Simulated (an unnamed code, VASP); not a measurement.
# Si53BC54 (B_Si): VASP beside the unnamed code

One calculation is typed for both programs; each brings its own data sets. How far apart do they land? The cell is taken from a series of runs on this material, whose earlier steps may have relaxed, scaled, displaced or heated it; both programs get it as it stands.

Main program and level: unnamed code; plane waves, with VASP 6.6.1 beside it; r2SCAN.

## (1) Starting point

The cell holds 108 atoms: 53 Si, 54 C and 1 B. Its edges and angles: a = 9.236 Å, b = 9.236 Å, c = 15.108 Å, α = 90.0°, β = 90.0°, γ = 120.0°. It derives from SiC (SiC (P6_3mc)). Nearest the centre at fractional (0.667, 0.667, 0.500): B108 at 0.05 Å, C106 at 1.75 Å, C82 at 1.76 Å, C103 at 1.77 Å, C88 at 1.80 Å, Si33 at 3.04 Å, Si27 at 3.04 Å, Si50 at 3.04 Å.

## (2) the unnamed code: single point, r2SCAN

The unnamed code runs on its PAW soft_1 files.

With cell and atoms fixed, the geometry can't cause a difference; cores, projectors, grids and the points listed under the comparison can.

File input.yaml:

```yaml
crystal:
  checkpoint: "../qp1_M2.relax.run"
  host: checkpoint
basis:
  ecutwfc: 500
  xc_grid: 2
hamiltonian:
  xc: r2scan
  pseudopotentials: { kind: paw, paw: { folder: soft_1 } }
kpoints:
  mp_grid: { grid: [2, 2, 2], shift: [0.5, 0.5, 0.5] }
scf:
  occupations: { method: fermi_dirac, width: 0.01 }
  max_iter: 100
output:
  forces: true
  eigenvalues: true
  charged_corrections: { defect_position: [0.666667, 0.666667, 0.499722] }
checkpoint:
  read: "../qp1_M2.relax.run"
  write: "../qp1_M2.point_neutral.run"
  compress: false
  write_wavefunctions: false
  write_every: 100000
magnetization:
  spin_polarized: true
  initial_magnetization: 1
  spin_locking: { lock_magnetization: hard }
```

On the command line:

```bash
$ dft run input.yaml --threads 4 --pin off --max-ram 15073MiB --backend cpu --events-out ev --progress --plain --runs-dir out
```

Numbers of over 12 decimals in the logs are rounded to 6 here.

The program printed:

```text
Warning: This run holds its total moment fixed (magnetization.spin_locking.lock_magnetization: hard) and mixes its density by anderson or broyden (scf.mixing.algorithm, typed or taken by auto). Slabs with a fixed moment have converged under broyden above another state at the same moment, at the default mixing steps and at smaller ones, and under scf.lower_state_search: standard, light or off a state that such a mixer [...]
checkpoint.read: neither the saved density nor the saved orbitals are used: the state is of another total charge, and does not settle where this run's electrons and spins go. The run starts from its atoms. Which states do: the manual's quickstart, A charge series.
crystal.checkpoint: the structure is that of <dir>, a `relax` run, at its step 7: its result, under r2scan at a charge of 1 e; 108 atoms read, 0 with a starting moment; this deck's charge is 0 e; no density is read with it (checkpoint.read); crystal.structure_sha256 for this input is
Engine: dft, aarch64-unknown-linux-gnu
Pseudopotentials: kind: paw
Pseudopotential: Si, paw, valence charge 4, recommended cutoff 500 eV (meta_gga), soft_1/Si.paw
Pseudopotential: C, paw, valence charge 4, recommended cutoff 500 eV (meta_gga), soft_1/C.paw
Pseudopotential: B, paw, valence charge 3, recommended cutoff 500 eV (meta_gga), soft_1/B.paw
Functional definition: r2SCAN
  parameter k0 = 0.174
  parameter k1 = 0.065
  parameter a1 = 4.9479
  exchange = r2scan_x(k0 = k0, k1 = k1, a1 = a1)
  correlation = r2scan_c
Crystal: 108 atoms, lattice volume = 1116.095 Å³
Basis set: ecut = 500 eV, 28399 PW (Γ), exchange–correlation on 144×144×240 points (8 copies of the dense FFT grid, shifted against one another)
Bands: 324, of which v1, the nominal top of the filled ones, is band 216 counted from 1 (215 counted from 0)
Symmetry: 1 space group operations
Space group: P1 (ITA 1), of the structure as read, at distance tolerance 1.0e-4 Å
Magnetic group: BNS 1.1 (UNI 1), of the structure as read, at distance tolerance 1.0e-4 Å
k-points: 4 of 8 (time reversal used)
Non-local potential: Si, projectors of the file, l = 0: 2, l = 1: 2, l = 2: 1
Non-local potential: C, projectors of the file, l = 0: 2, l = 1: 2, l = 2: 1
Non-local potential: B, projectors of the file, l = 0: 2, l = 1: 2, l = 2: 1
PAW form: soft (Blöchl's): semilocal exchange-correlation on the pseudo side does not see the compensation charge
PAW frozen core: Si, regenerated for the run's functional (the file was generated under x = pbe(κ = 0.804, μ = 0.219515), c = pbe(β = 0.066725))
PAW frozen core: C, regenerated for the run's functional (the file was generated under x = pbe(κ = 0.804, μ = 0.219515), c = pbe(β = 0.066725))
PAW frozen core: B, regenerated for the run's functional (the file was generated under x = pbe(κ = 0.804, μ = 0.219515), c = pbe(β = 0.066725))
PAW one-centre angular grid: Si, 302 points (default); XC on 160 Gauss nodes
PAW one-centre angular grid: C, 302 points (default); XC on 219 of its mesh's 2255 points in the sphere
PAW one-centre angular grid: B, 302 points (default); XC on 223 of its mesh's 2233 points in the sphere
Initial density: superposition of atomic densities (chi_scale 0.1, normalization cell)
Starting moments: Σ|m| = 1 μB on 108 of 108 sites
Initial wavefunctions: pseudopotential atomic-orbital guess
Functional: x = r2scan, c = r2scan; τ floored in thin density (d = 2e-4 eV/Å³)
SCF iter   1: F=—  HF=-47718.087964 eV  |F-HF|=—  |Δ(HF+E_count)|=         —  Δρ=7.18e-2 (↑7.18e-2 ↓7.10e-2)  dr2=2.82e2  dr2_τ=7.39e0  dr2_m=1.03e-2  M=1.000 μB ∫|m|=1.002 μB  β_m=1.20  ethr=3.10e-3  ⟨swp⟩=6.0  Hψ=11934  notcnv=0  defer=551
preconditioner: auto → Resta (q_TF=auto, 2.328 Å⁻¹)  ε∞=3.9  [insulator: Δε(μ)=0.050 eV  Ē_g=13.549 eV  σ=0.010 eV  W_gap=0.58  n_scr=244 (ndim 8)  ℏωp=23.1 eV  f_vac=0.000  D(μ)=16.96/eV (n_scr^D=96)  ε∞_Penn≈3.9]
spin=Collinear: Resta preconditioning applied to the charge; magnetization (m = ρ↑ − ρ↓) channel mixes plain (no charge-response kernel on spin).
SCF iter   2: F=—  HF=-47662.390397 eV  |F-HF|=—  |Δ(HF+E_count)|=    5.57e1  Δρ=4.18e-2 (↑4.18e-2 ↓4.16e-2)  dr2=9.30e1  dr2_τ=3.79e-1  dr2_m=3.08e-4  M=1.000 μB ∫|m|=1.135 μB  β_m=1.20  ethr=3.10e-3  ⟨swp⟩=3.0  Hψ=4784  notcnv=0  defer=820  κ⁻¹=1.0e0(r=1)
[...]
k-point 2 ↑: bands = [... 212 lower, 8.9429, 9.0319, 9.1877, 9.2911, 11.9956, 12.1116, 12.5984, 12.6063, ... 104 higher]
  k-point 3 ↓: bands = [... 212 lower, 9.0686, 9.0878, 9.1904, 9.3642, 11.9458, 12.1663, 12.6387, 12.6574, ... 104 higher]
```

Wall time 6.9 min (4 threads of Arm Neoverse V2, shared host); peak memory 9 GiB.

## (3) VASP: single point, r2SCAN

The same cell, functional, mesh and smearing now go to VASP, with its own data sets.

Lines of VASP's logs that name or quote its potential files are left out.

File INCAR:

```
SYSTEM = Si53BC54
PREC = Accurate
ENCUT = 580
EDIFF = 1E-06
NELM = 200
ISMEAR = -1
SIGMA = 0.01
LREAL = Auto
ALGO = Normal
METAGGA = R2SCAN
LASPH = .TRUE.
NBANDS = 291
ISPIN = 2
MAGMOM = -0 0 -0 0 0 0 0 0 -0 0 0 0 0 0 -0 0 0 0 0 0 -0 0 0 0 0 0 0 0 0 0 0 0 0 0 0 0 0 0 -0 0 0 0 0 0 0 0 0 0 0 0 0 0 0 0 0.02 0.01 0.01 0.02 0 0 0.01 0.01 0 0.02 0 0 0.02 0.01 0.01 0.02 0 0.01 0.01 0.01 0.01 0.02 0 0 0.02 0.01 0.01 0.04 0 0.01 0.02 0.02 0.01 0.06 0 0.01 0.02 0.01 0 0.02 0 0 0.02 0.01 0.01 0.02 0 0 0.04 0.01 0.01 0.04 0 0.01
LORBIT = 11
LWAVE = .FALSE.
LCHARG = .FALSE.
ISIF = 2
ISYM = 0
NUPDOWN = 1
GGA_COMPAT = .FALSE.
LMIXTAU = .TRUE.
```

File POSCAR:

```
Si53BC54
1.0
    9.2359949282      0.0000000000      0.0000000000
   -4.6179974641      7.9986062370      0.0000000000
    0.0000000000      0.0000000000     15.1078644027
Si C B
53 54 1
Direct
    0.1121151103      0.2209127421      0.8325014677
    0.2210667723      0.1116075481      0.3329167508
[... 2 atom lines left out ...]
    0.9962534362      0.9967585606      0.4993229263
[... 2 atom lines left out ...]
    0.2211366835      0.4447353818      0.3326965016
    0.2223085728      0.4437377011      0.6661000737
[... 5 atom lines left out ...]
    0.2222354137      0.7768732993      0.6656088612
[... 1 atom line left out ...]
    0.9959869894      0.6661930895      0.4993551833
[... 8 atom lines left out ...]
    0.5550030255      0.4477027904      0.3350878138
    0.5574263001      0.4470025630      0.6638212308
[... 1 atom line left out ...]
    0.3358116942      0.3364194135      0.4992725065
[... 2 atom lines left out ...]
    0.5556025985      0.7767153136      0.3353873395
    0.5574249035      0.7760578931      0.6640161228
[... 1 atom line left out ...]
    0.3356165479      0.6655259657      0.4993649463
[... 2 atom lines left out ...]
    0.8877844448      0.1114225905      0.3326501722
    0.8891408816      0.1105094623      0.6661651373
[... 1 atom line left out ...]
    0.6672075440      0.9971184729      0.4992978345
[... 2 atom lines left out ...]
    0.8875895788      0.4449935639      0.3326288226
    0.8889865669      0.4438827058      0.6663267509
[... 1 atom line left out ...]
    0.6666498457      0.3370362136      0.4991779851
[... 2 atom lines left out ...]
    0.8849949745      0.7773629440      0.3350577148
    0.8864008087      0.7757191362      0.6639327593
[... 3 atom lines left out ...]
    0.9990402357      0.0007972563      0.3742142510
[... 2 atom lines left out ...]
    0.2212670743      0.1113999974      0.5407724318
[... 5 atom lines left out ...]
    0.2211392210      0.4443343409      0.5413796025
[... 2 atom lines left out ...]
    0.9987500678      0.6668309258      0.3743127722
    0.1099406738      0.8875978249      0.7064152828
[... 1 atom line left out ...]
    0.2210410573      0.7776247535      0.5408727394
[... 3 atom lines left out ...]
    0.4452881938      0.2228433452      0.7063821868
[... 1 atom line left out ...]
    0.5549711300      0.1113254794      0.5407970833
[... 2 atom lines left out ...]
    0.3317594384      0.3335475715      0.3741847098
    0.4446046067      0.5549517344      0.7074265425
    0.5557084600      0.4447624561      0.2090254341
    0.5616895456      0.4592201975      0.5381634339
[... 2 atom lines left out ...]
    0.3319074321      0.6664514568      0.3742947706
    0.4450680693      0.8877613494      0.7065821194
    0.5558440744      0.7765658501      0.2093165800
    0.5601221912      0.7721297245      0.5388280839
[... 2 atom lines left out ...]
    0.6660416177      0.0004801112      0.3742368747
[... 2 atom lines left out ...]
    0.8882352017      0.1113159351      0.5413528170
[... 2 atom lines left out ...]
    0.6657424002      0.3337164833      0.3742151965
    0.7778306074      0.5548989929      0.7073528274
[... 1 atom line left out ...]
    0.8878712827      0.4445508747      0.5413766603
[... 2 atom lines left out ...]
    0.6661600151      0.6664034806      0.3823812852
    0.7778829427      0.8881371236      0.7074041706
    0.8876777291      0.7769064459      0.2090146321
    0.8725347436      0.7703961599      0.5381498272
[... 1 atom line left out ...]
    0.6701355266      0.6648181793      0.4988733465
```

File KPOINTS:

```
Points of the shifted mesh
8
Reciprocal
 0.2500000000  0.2500000000  0.2500000000 1
 0.2500000000  0.2500000000  0.7500000000 1
 0.2500000000  0.7500000000  0.2500000000 1
 0.2500000000  0.7500000000  0.7500000000 1
 0.7500000000  0.2500000000  0.2500000000 1
 0.7500000000  0.2500000000  0.7500000000 1
 0.7500000000  0.7500000000  0.2500000000 1
 0.7500000000  0.7500000000  0.7500000000 1
```

The projector-augmented-wave data sets are Si, C and B (PBE family, release 64).

On the command line:

```bash
$ export OMP_NUM_THREADS=3
$ mpirun -np 1 vasp_std
```

The program printed:

```text
[banner, memory and clock lines left out]
running    1 mpi-ranks, on    1 nodes
[...]
Offloading initialized ...    1 GPUs detected
[...]
|                                                                             |
|               ----> ADVICE to this user running VASP <----                  |
|                                                                             |
|     You enforced a specific xc type in the INCAR file but a different       |
|     [... a line on the potential file left out ...]
|     I HOPE YOU KNOW WHAT YOU ARE DOING!                                     |
|                                                                             |

 LDA part: xc-table for (None), standard interpolation
 POSCAR, INCAR and KPOINTS ok, starting setup
[...]
entering main loop
       N       E                     dE             d eps       ncg     rms          rms(c)
DAV:   1     0.121679993661E+04    0.12168E+04   -0.21702E+05  9312   0.151E+03
DAV:   2    -0.103270201694E+04   -0.22495E+04   -0.21207E+04 11352   0.256E+02
DAV:   3    -0.119519918748E+04   -0.16250E+03   -0.16054E+03 11384   0.638E+01
DAV:   4    -0.119897892571E+04   -0.37797E+01   -0.37614E+01 11232   0.105E+01
[...]
DAV:  15    -0.103955822184E+04    0.67739E-05   -0.60368E-06 10216   0.467E-03    0.671E-03
DAV:  16    -0.103955822041E+04    0.14254E-05   -0.91767E-07  6024   0.209E-03    0.227E-03
DAV:  17    -0.103955822045E+04   -0.36208E-07   -0.36337E-07  5760   0.111E-03
   1 F= -.10395582E+04 E0= -.10395558E+04  d E =-.476072E-02  mag=     0.9986
```

OUTCAR, selected parts (step 3):

```text
  FREE ENERGIE OF THE ION-ELECTRON SYSTEM (eV)
  ---------------------------------------------------
  free  energy   TOTEN  =     -1039.5582204479 eV

  energy  without entropy=    -1039.5534597263  energy(sigma->0) =    -1039.55584009

 magnetization (x)
# of ion       s       p       d       tot
------------------------------------------
    1       -0.000  -0.000   0.000  -0.001
    2       -0.001   0.001   0.000   0.001
    3       -0.001  -0.001   0.000  -0.001
    4       -0.000   0.000   0.000   0.000
    5       -0.001   0.001   0.000  -0.000
    6       -0.000   0.000   0.000  -0.000
    7       -0.000  -0.000   0.000  -0.000
    8       -0.001   0.000   0.000  -0.000
    9       -0.001  -0.001   0.000  -0.001
   10       -0.000   0.000   0.000   0.000
   11       -0.001   0.002   0.000   0.001
   12       -0.000   0.000   0.000  -0.000
   13       -0.000  -0.000   0.000  -0.001
[...]
--------------------------------------------------
tot          0.010   0.600   0.000   0.610
```

The run ends at a pressure of -1.64 GPa, with forces up to 0.58 eV/Å.

## (4) Comparison

Known differences besides the potentials themselves: VASP starts from the moments at which the unnamed code ended; VASP keeps PBE cores, the unnamed code makes them for the functional; the cutoff is 500 eV in the unnamed code and 580 eV in VASP (PREC = Accurate, projectors in real space); site moments are counted in spheres of each program's own size. Total energies have different zeros and are not compared.

Compared:

| quantity | unnamed code | VASP | difference |
| --- | --- | --- | --- |
| total moment, fixed by the input (μB) | 1.00 | 1.00 | 0.00 |
| moment on C88 (μB) | 0.06 | 0.05 | 0.00 |

Forces on 8 of the 108 atoms, those with the largest forces and the largest differences (eV/Å; atoms numbered as in POSCAR):

| atom | unnamed code x, y, z | VASP x, y, z |
| --- | --- | --- |
| Si26 | 0.305, 0.033, 0.046 | 0.303, 0.027, 0.048 |
| Si32 | 0.359, -0.185, 0.074 | 0.351, -0.182, 0.076 |
| Si35 | 0.050, 0.281, 0.042 | 0.050, 0.274, 0.039 |
| Si41 | -0.234, -0.215, 0.043 | -0.232, -0.208, 0.038 |
| C82 | 0.235, -0.272, 0.168 | 0.234, -0.291, 0.177 |
| C103 | -0.189, 0.154, -0.071 | -0.190, 0.153, -0.088 |
| C106 | 0.485, 0.039, 0.191 | 0.504, 0.050, 0.201 |
| B108 | -0.543, 0.129, -0.123 | -0.547, 0.129, -0.126 |

The forces differ by 3.0 meV/Å r.m.s., which is 3.3 % of the r.m.s. force of 0.092 eV/Å (both taken over all components).

## (5) Summary of results

| Property | Result |
| --- | --- |
| r.m.s. force difference (single point, r2SCAN) | 3 meV/Å |

What this shows: The r.m.s. force difference is 3 meV/Å (single point, r2SCAN), within the 12 meV/Å picked in this series as the mark of a large difference. Such differences can come from data sets, numerical settings and the points named under the comparisons, not from the functional's error against experiment.

[Lines on the potential files, build, host, timing and source positions are cut from VASP's logs without a mark.]

[Logs are printed without paths, hosts, clocks, repeated set-up lines and the standing remarks that a program may print on its own settings, such as how far it seeks lower states.]

[Hosts, paths, dates, database ids (printed as entryN), source tags and the programs' standing remarks are cut or masked in the printed files.]

[VASP runs that did not converge can be left out without a line of their own.]
